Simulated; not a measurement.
# LiHg: from pressures at one cell to lattice constants

```yaml
crystal:
  lattice:
    - [3.28700, 0.00000, 0.00000]
    - [0.00000, 3.28700, 0.00000]
    - [0.00000, 0.00000, 3.28700]
  atoms:
    - { symbol: Li, position: [0.00000, 0.00000, 0.00000] }
    - { symbol: Hg, position: [0.50000, 0.50000, 0.50000] }
```

The cell is COD entry 9008816, as deposited and not checked against the literature; nothing was relaxed.

No spin–orbit coupling, which matters for the heavy atoms here.

All-electron LAPW, scalar-relativistic.

Sampling and basis: a Γ-centred 12×12×12 k mesh, Fermi–Dirac smearing of 0.05 eV, basis error target 0.25 meV/atom, no spin polarisation.

With PBE, a Birch–Murnaghan fit over five volumes gives V0 = 18.60 Å³/atom, B0 = 31.9 GPa and B0′ = 5.28. At the listed cell (17.76 Å³/atom) the functionals give these pressures:

```json
{"functional": "PBE", "P (GPa)": "1.67"}
{"functional": "LDA", "P (GPa)": "-3.28"}
{"functional": "PBEsol", "P (GPa)": "-1.02"}
{"functional": "r²SCAN", "P (GPa)": "0.28"}
```

Problem. Taking the stiffness at this cell, B = B0 + B0′P = 40.8 GPa, to hold for all functionals, estimate each one's zero-pressure volume for this shape.

Solution. Murnaghan's form from the cell, V0 = V (1 − B0′P/B)^(−1/B0′), gives LDA 16.60, PBEsol 17.34, r²SCAN 17.88 Å³/atom, against 18.60 for PBE; in length, LDA -3.7 %, PBEsol -2.3 %, r²SCAN -1.3 % from PBE. Each functional's own stiffness differs, by 20 to 30 % at times, and the shifts of volume are uncertain by as much.

Problem. A second PBEsol run at V/V(cell) = 1.04 gives -2.25 GPa. Use both PBEsol points to improve its estimate.

Solution. The mean modulus over that step is −ΔP/Δln V = 31 GPa. A Murnaghan curve with the same B0′ through both points has B0 = 40 GPa and V0 = 17.28 Å³/atom, which replaces the first estimate of 17.34.

Problem. A second r²SCAN run at V/V(cell) = 0.96 gives 2.02 GPa. Use both r²SCAN points to improve its estimate.

Solution. The mean modulus over that step is −ΔP/Δln V = 43 GPa. A Murnaghan curve with the same B0′ through both points has B0 = 37 GPa and V0 = 17.89 Å³/atom, which confirms the first estimate of 17.88.

Cost: 10 timed runs behind this (inputs of 2 atoms) took 9.8 to 22 s of wall time each (median 15 s), on one thread of AMD EPYC 9R14 (Zen 4) or Arm Neoverse V1. Launch command: `dft run input.yaml --threads 1 --pin off --max-ram 2048MiB --backend cpu --events-out ev --progress --plain --runs-dir out`. The hosts were shared, so the times are rough. The program was a development build.
